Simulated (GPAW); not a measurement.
A run of GPAW 26.7.0 is set up as follows.

Contents of run.py:

```python
import json
import numpy as np
from ase import Atoms
from ase.constraints import FixSymmetry
from ase.filters import FrechetCellFilter
from ase.io import read, write
from ase.optimize import BFGS
from phonopy import Phonopy
from phonopy.structure.atoms import PhonopyAtoms
from gpaw import GPAW, PW

atoms = read('POSCAR')

calc = GPAW(mode=PW(600),
            xc='PBE',
            kpts={'size': (6, 6, 4), 'gamma': True},
            occupations={'name': 'fermi-dirac', 'width': 0.05},
            nbands=48,
            convergence={'density': 1e-06, 'eigenstates': 1e-09},
            maxiter=150,
            txt='gpaw.txt')
atoms.calc = calc
atoms.set_constraint(FixSymmetry(atoms))
BFGS(FrechetCellFilter(atoms), trajectory='relax.traj', logfile='-').run(fmax=0.005, steps=40)
atoms.set_constraint()
energy = atoms.get_potential_energy()
forces = atoms.get_forces()
stress = atoms.get_stress()
calc.write('gs.gpw')
write('result.traj', atoms)
print('Cell:', atoms.cell.cellpar().round(4))
print(atoms.get_scaled_positions().round(5))

def force_constants(scale):
    unit = PhonopyAtoms(symbols=atoms.get_chemical_symbols(), cell=atoms.cell[:] * scale**(1 / 3),
                        scaled_positions=atoms.get_scaled_positions())
    ph = Phonopy(unit, supercell_matrix=np.diag([1, 1, 1]), primitive_matrix=np.eye(3), symprec=1e-4)
    ph.generate_displacements(distance=0.03)
    forces = []
    for i, sc in enumerate(ph.supercells_with_displacements):
        a = Atoms(sc.symbols, cell=sc.cell, scaled_positions=sc.scaled_positions, pbc=True)
        c = GPAW(mode=PW(510),
                 xc='PBE',
                 kpts={'size': (6, 6, 4), 'gamma': True},
                 occupations={'name': 'fermi-dirac', 'width': 0.05},
                 nbands=48,
                 convergence={'density': 1e-06, 'eigenstates': 1e-09},
                 maxiter=150,
                 txt=f'disp-{scale:.3f}-{i:02d}.txt')
        a.calc = c
        f = a.get_forces()
        forces.append(f - f.mean(axis=0))
        print(f'displacement {i}: drift', f.mean(axis=0).round(5), flush=True)
    ph.forces = forces
    ph.produce_force_constants()
    ph.symmetrize_force_constants()
    return ph

qpoints = [[0.0, 0.0, 0.0]]
results = {}
for scale in [1.0]:
    ph = force_constants(scale)
    ph.run_qpoints(qpoints)
    nu = ph.qpoints.frequencies * 33.35641  # THz to cm^-1
    results[f'{scale:.3f}'] = nu.tolist()
    for qp, f in zip(qpoints, nu):
        print(scale, np.round(qp, 4), f.round(2))
json.dump(results, open('phonons.json', 'w'))
```

Contents of POSCAR:

```
SnIr
1.0
    3.9800000000      0.0000000000      0.0000000000
   -1.9900000000      3.4467811071      0.0000000000
    0.0000000000      0.0000000000      5.5560000000
Ir Sn
2 2
Direct
    0.0000000000      0.0000000000      0.5000000000
    0.0000000000      0.0000000000      0.0000000000
    0.6666666667      0.3333333333      0.7500000000
    0.3333333333      0.6666666667      0.2500000000
```

Potentials or basis: GPAW PAW data sets (gpaw-data 1.2.1), pw.

Launch:

```bash
$ OMP_NUM_THREADS=1 python run.py
```

(1) Estimate the highest phonon frequency at Γ.

(2) What does it give for the band gap on the k mesh?

## Answers

(1) 168 cm⁻¹.

(2) none (metal or under the smearing width).

Cost: the PBE phonon run behind this took 11 min of wall time on one thread of AMD EPYC 7R43 (Zen 3). The host was shared with other jobs, which can slow a run.
